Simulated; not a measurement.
# Be5Au: properties at the relaxed cell

The task here is to estimate one member of a computed series from the others.

Method: DFT PBE, scalar-relativistic, plane waves, PAW.

1 further run of the same task is left out (set aside as unsound or not needed).

### The structure to begin with

Symmetry: F-43m, No. 216, cubic system. The conventional cell has a = 6.113 Å, b = 6.113 Å, c = 6.113 Å, α = 90.00°, β = 90.00°, γ = 90.00°. Be (site symmetry 3m) is surrounded by 6 Be at 2.16 to 2.17 Å. Be (site symmetry -43m) has 12 Be at 2.53 Å and 4 Au at 2.65 Å as nearest neighbours. Around Au (site symmetry -43m) lie 16 Be at 2.54 to 2.65 Å.

Coordinates:

```
Be Au
1.0
     0.00000    3.05665    3.05665
     3.05665    0.00000    3.05665
     3.05665    3.05665    0.00000
Be Au
5 1
Direct
  0.62466 0.62466 0.62466
  0.12602 0.62466 0.62466
  0.62466 0.62466 0.12602
  0.62466 0.12602 0.62466
  0.25000 0.25000 0.25000
  0.00000 0.00000 0.00000
```

This cell was relaxed beforehand with the same method: volume 9.52 Å³/atom, gap on the mesh none (metal).

Set-up of the first run:

File input.yaml:

```yaml
crystal:
  lattice:
    - [0.0, 3.0566459011, 3.0566459011]
    - [3.0566459011, 0.0, 3.0566459011]
    - [3.0566459011, 3.0566459011, 0.0]
  atoms:
    - { symbol: Be, position: [0.6246595007, 0.6246595007, 0.6246595007] }
    - { symbol: Be, position: [0.1260214979, 0.6246595007, 0.6246595007] }
    - { symbol: Be, position: [0.6246595007, 0.6246595007, 0.1260214979] }
    - { symbol: Be, position: [0.6246595007, 0.1260214979, 0.6246595007] }
    - { symbol: Be, position: [0.25, 0.25, 0.25] }
    - { symbol: Au, position: [0.0, 0.0, 0.0] }
basis:
  ecutwfc: 420
kpoints:
  mp_grid: { grid: [10, 10, 10] }
  band_path:
    path:
      - [[0.0, 0.0, 0.0], [-0.5, -0.5, 0.0], [-0.375, -0.375, 0.25]]
      - [[-0.375, 0.0, 0.375], [0.0, 0.0, 0.0], [0.0, 0.0, 0.5], [-0.5, -0.25, 0.25], [-0.5, -0.5, 0.0]]
    npoints: 14
hamiltonian:
  xc: pbe
scf:
  occupations: { method: gaussian, width: 0.1 }
  n_extra_bands: 15
output:
  forces: true
  stress: true
  eigenvalues: true
  populations: true
  dos: { projected: true, de: 0.02, nscf_kmesh: { grid: [15, 15, 15] } }
  bader: true
  write_density: true
  write_potential: true
  elf: true
  volumetric_format: npy
```

Started as:

```sh
$ dft run input.yaml --threads 1 --pin off --max-ram 2560MiB --backend cpu --events-out ev --progress --plain --runs-dir out
```

Among the steps run: Electronic structure at the relaxed geometry; Back to the database's cell; The listed cell with its atoms relaxed; Volume × 0.97; Volume × 1.03; Point at V/V0 = 0.94; Volume × 1.06; Point at V/V0 = 0.91; The cell scaled to 1.10 of its volume; The cell scaled to 0.88 of its volume.

One table of the session follows, with a row left open; its other results are not shown here.

It belongs to the step «Equation of state». 

| volume (Å³/atom) | energy above the lowest point (meV/atom) | pressure (GPa) |
| --- | --- | --- |
| 8.377 | 73.5 | 22.91 |
| 8.663 | 39.2 | 15.83 |
| 8.948 | ? | ? |
| 9.234 | 3.9 | 4.51 |
| 9.519 | 0.0 | -0.01 |
| 9.805 | 3.6 | -3.90 |
| 10.091 | 13.6 | -7.26 |
| 10.471 | 35.5 | -11.03 |

**Question.** Estimate the row for volume (Å³/atom) = 8.948.

Worked estimate for «energy above the lowest point (meV/atom)». A straight line through the neighbours (8.663, 39.2) and (9.234, 3.9) gives 39.2 + (3.9 − 39.2) × (8.948 − 8.663) / (9.234 − 8.663) = 21.6; a parabola fitted to 4 rows on both sides gives 16.5.

As computed: energy above the lowest point (meV/atom): 16.5; pressure (GPa): 9.75. In «energy above the lowest point (meV/atom)» the line misses by +5.1 and the parabola by 0.0.

To keep in mind: Warnings in the runs' records: stress scf threshold loose.

Wall-clock times with 6 atoms in the input, where recorded: PBE relaxation (8 runs), 4.4 to 7.3 s each; PBE cell relaxation, 11 s; PBE single point (2 runs), 3.1 to 89 s each. They ran on one thread of Intel Xeon 6975P-C (Granite Rapids). This isn't a like-for-like benchmark. The hosts were shared, so the times are rough. The program was a development build.
